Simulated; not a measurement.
The calculation used DFT PBE, scalar-relativistic, plane waves, PAW.

Structure of SrSi:

```
CELL_PARAMETERS angstrom
-2.40413 6.46102 9.03073
2.40413 -6.46102 9.03073
2.40413 6.46102 -9.03073
ATOMIC_POSITIONS crystal
Sr 0.64608 0.81194 0.83413
Sr 0.02219 0.18806 0.83413
Sr 0.35392 0.18806 0.16587
Sr 0.70752 0.00000 0.70752
Sr 0.97781 0.81194 0.16587
Sr 0.00000 0.00000 0.00000
Sr 0.32988 0.82988 0.50000
Sr 0.29248 0.00000 0.29248
Sr 0.50000 0.50000 0.00000
Sr 0.67012 0.17012 0.50000
Si 0.55019 0.37090 0.17929
Si 0.22352 0.56793 0.65559
Si 0.91234 0.56793 0.34441
Si 0.14259 0.64259 0.50000
Si 0.80839 0.62910 0.17929
Si 0.08766 0.43207 0.65559
Si 0.19161 0.37090 0.82071
Si 0.44981 0.62910 0.82071
Si 0.85741 0.35741 0.50000
Si 0.77648 0.43207 0.34441
```

Cutoff 420 eV; k points 8×8×8 on the computed 20-atom cell (Γ-centred); Gaussian smearing, width 0.10 eV; no spin polarisation.

Levels along Γ–X–F2 | Σ0–Γ–Y0 | U0–X | Γ–R–W–S–Γ–T–W, in eV from the Fermi level, sorted by energy at each point. Points in fractions of the primitive reciprocal vectors: Γ (0.000 0.000 0.000), X (0.500 0.500 -0.500), F2 (0.268 0.732 -0.268), Σ0 (-0.268 0.268 0.268), Y0 (0.378 -0.378 0.378), U0 (0.622 0.378 -0.378), R (0.000 0.500 0.000), W (0.250 0.250 0.250), S (0.500 0.000 0.000), T (0.000 0.000 0.500).
```
point k (1/Å, with 2π) band 67  band 68  band 69  band 70  band 71  band 72  band 73
    Γ             0.000    -0.81    -0.57     0.09     0.15     0.19     0.29     0.41
    -             0.070    -0.80    -0.57     0.02     0.11     0.18     0.32     0.41
    -             0.139    -0.80    -0.58    -0.10    -0.04     0.15     0.36     0.42
    -             0.209    -0.80    -0.58    -0.22    -0.17     0.08     0.23     0.39
    -             0.278    -0.79    -0.58    -0.32    -0.26    -0.01     0.07     0.28
    X             0.348    -0.79    -0.58    -0.36    -0.28    -0.10     0.04     0.25
    -             0.469    -0.68    -0.67    -0.35    -0.27    -0.05    -0.04     0.13
    -             0.591    -0.86    -0.61    -0.46    -0.29    -0.03    -0.01     0.14
    -             0.712    -1.01    -0.99    -0.49    -0.19     0.10     0.10     0.11
    -             0.834    -1.09    -1.04    -0.66    -0.17     0.06     0.26     0.30
   F2             0.955    -1.09    -0.94    -0.75    -0.32     0.23     0.36     0.43
   Σ0             0.955    -1.09    -0.94    -0.75    -0.32     0.23     0.36     0.43
    -             1.095    -0.99    -0.83    -0.73    -0.36     0.19     0.48     0.52
    -             1.235    -0.80    -0.73    -0.59    -0.26    -0.09     0.50     0.68
    -             1.375    -0.77    -0.47    -0.37    -0.34    -0.07     0.38     0.79
    -             1.515    -0.74    -0.67    -0.02     0.00     0.10     0.28     0.58
    Γ             1.655    -0.81    -0.57     0.09     0.15     0.19     0.29     0.41
    -             1.728    -0.73    -0.50     0.09     0.14     0.28     0.29     0.37
    -             1.802    -0.59    -0.36     0.03     0.08     0.26     0.37     0.41
    -             1.875    -0.51    -0.25    -0.04    -0.01     0.16     0.40     0.44
    -             1.949    -0.51    -0.29    -0.15    -0.01     0.20     0.29     0.36
   Y0             2.022    -0.59    -0.42    -0.26    -0.07     0.03     0.24     0.32
   U0             2.022    -0.59    -0.42    -0.26    -0.07     0.03     0.24     0.32
    -             2.046    -0.62    -0.47    -0.28    -0.17     0.03     0.15     0.31
    -             2.070    -0.67    -0.51    -0.30    -0.25     0.03     0.07     0.28
    -             2.093    -0.72    -0.55    -0.31    -0.30    -0.02     0.04     0.26
    -             2.117    -0.77    -0.57    -0.35    -0.29    -0.08     0.04     0.25
    X             2.141    -0.79    -0.58    -0.36    -0.28    -0.10     0.04     0.25
    Γ             2.141    -0.81    -0.57     0.09     0.15     0.19     0.29     0.41
    -             2.276    -0.75    -0.66    -0.01    -0.01     0.14     0.27     0.55
    -             2.411    -0.77    -0.51    -0.38    -0.30     0.03     0.32     0.63
    -             2.546    -0.82    -0.76    -0.53    -0.17    -0.13     0.42     0.53
    -             2.682    -1.01    -0.86    -0.68    -0.26     0.14     0.47     0.47
    R             2.817    -1.08    -0.87    -0.72    -0.30     0.28     0.44     0.49
    -             2.866    -1.05    -0.89    -0.76    -0.28     0.27     0.41     0.51
    -             2.914    -1.03    -0.93    -0.86    -0.25     0.25     0.36     0.56
    -             2.963    -1.02    -1.00    -0.93    -0.22     0.23     0.32     0.61
    -             3.011    -1.12    -1.01    -0.94    -0.20     0.22     0.30     0.64
    W             3.060    -1.21    -1.01    -0.95    -0.20     0.21     0.29     0.64
    -             3.191    -1.09    -1.00    -0.95    -0.13     0.15     0.24     0.63
    -             3.321    -1.08    -0.86    -0.73    -0.02     0.06     0.13     0.61
    -             3.452    -0.99    -0.54    -0.33    -0.21     0.07     0.30     0.64
    -             3.583    -0.65    -0.31    -0.20    -0.07     0.24     0.30     0.33
    S             3.713    -0.51    -0.24    -0.19     0.13     0.15     0.26     0.59
    -             3.773    -0.54    -0.28    -0.16     0.10     0.18     0.28     0.60
    -             3.833    -0.59    -0.36    -0.08     0.09     0.26     0.28     0.54
    -             3.893    -0.67    -0.46     0.01     0.11     0.24     0.34     0.42
    -             3.953    -0.78    -0.54     0.08     0.12     0.23     0.30     0.39
    Γ             4.012    -0.81    -0.57     0.09     0.15     0.19     0.29     0.41
    -             4.152    -0.67    -0.65    -0.03     0.03     0.16     0.28     0.54
    -             4.291    -0.87    -0.37    -0.35    -0.34     0.09     0.42     0.59
    -             4.431    -1.03    -0.72    -0.70    -0.06    -0.04     0.39     0.55
    -             4.570    -1.09    -0.98    -0.93    -0.14     0.13     0.34     0.53
    T             4.710    -1.09    -1.08    -0.99    -0.18     0.19     0.36     0.51
    -             4.744    -1.10    -1.07    -0.99    -0.18     0.19     0.35     0.52
    -             4.779    -1.13    -1.05    -0.97    -0.18     0.20     0.33     0.56
    -             4.814    -1.16    -1.03    -0.96    -0.19     0.21     0.31     0.60
    -             4.849    -1.19    -1.01    -0.95    -0.20     0.21     0.29     0.63
    W             4.883    -1.21    -1.01    -0.95    -0.20     0.21     0.29     0.64
```

Cost: 1 run of about 77 core-minutes, on Arm Neoverse N1 (shared hosts).